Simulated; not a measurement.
# Al3Ru2: why energy differences converge before total energies

Theory: DFT PBE, scalar-relativistic, plane waves, PAW.

```yaml
crystal:
  lattice:
    - [-1.53890, 1.53890, 7.14310]
    - [1.53890, -1.53890, 7.14310]
    - [1.53890, 1.53890, -7.14310]
  atoms:
    - { symbol: Al, position: [0.00000, 0.00000, 0.00000] }
    - { symbol: Al, position: [0.80618, 0.80618, 0.00000] }
    - { symbol: Al, position: [0.19382, 0.19382, 0.00000] }
    - { symbol: Ru, position: [0.60587, 0.60587, 0.00000] }
    - { symbol: Ru, position: [0.39413, 0.39413, 0.00000] }
```

```json
{
 "Γ-centred k-mesh": "16×16×16",
 "occupation rule": "Gaussian smearing, 0.1 eV",
 "spin treatment": "unpolarised"
}
```

A second cell has all atoms moved and the lattice slightly strained:

```yaml
crystal:
  lattice:
    - [-1.58462, 1.58738, 7.08807]
    - [1.51427, -1.42358, 7.03763]
    - [1.60722, 1.44618, -7.05278]
  atoms:
    - { symbol: Al, position: [0.96735, 0.01784, 0.97509] }
    - { symbol: Al, position: [0.86381, 0.75296, 0.00169] }
    - { symbol: Al, position: [0.20313, 0.18253, 0.00036] }
    - { symbol: Ru, position: [0.64698, 0.59005, 0.02920] }
    - { symbol: Ru, position: [0.35925, 0.37510, 0.95754] }
```

It ran on a 10×10×12 mesh, another than the first cell's, which shifts the difference by nearly the same amount at every cutoff. Both were run at several values of the cutoff; energies per atom at zero smearing, errors against the largest value (600 eV), which isn't proved converged itself.

| cutoff | error, first cell (meV) | error, second cell (meV) |
| --- | --- | --- |
| 200 eV | 3705.41 | 3718.49 |
| 250 eV | 667.94 | 657.73 |
| 300 eV | 88.75 | 89.87 |
| 350 eV | 9.15 | 9.71 |
| 420 eV | 1.40 | 1.45 |

Question: At the largest value the second cell lies 150.44 meV/atom above the first. What is the error of that difference at each value, and where does each quantity come within 1 meV/atom?

Answer: The error of the difference is the second cell's error less the first's:
```tsv
cutoff	difference (meV)	its error (meV)
200 eV	163.52	13.08
250 eV	140.23	-10.21
300 eV	151.56	1.12
350 eV	151.00	0.56
420 eV	150.50	0.05
```

No value below the largest brings the first cell's total energy within 1 meV/atom, while the difference is there from 350 eV on. Most of the error cancels, by a factor of about 65 in the median. A missing short wave mostly misdescribes the region near each nucleus, which both cells share; what doesn't cancel comes largely from the change of volume and bonding.

Cost: 12 timed runs behind this (PBE single point; inputs of 5 atoms) took 13 s to 2.2 min of wall time each (median 37 s), on one thread of Arm Neoverse V1 or Intel Xeon at 2.7 GHz. Launch command: `dft run input.yaml --threads 1 --pin off --max-ram 2560MiB --backend cpu --events-out ev --progress --plain --runs-dir out`. The hosts were shared, and the program was a development build.
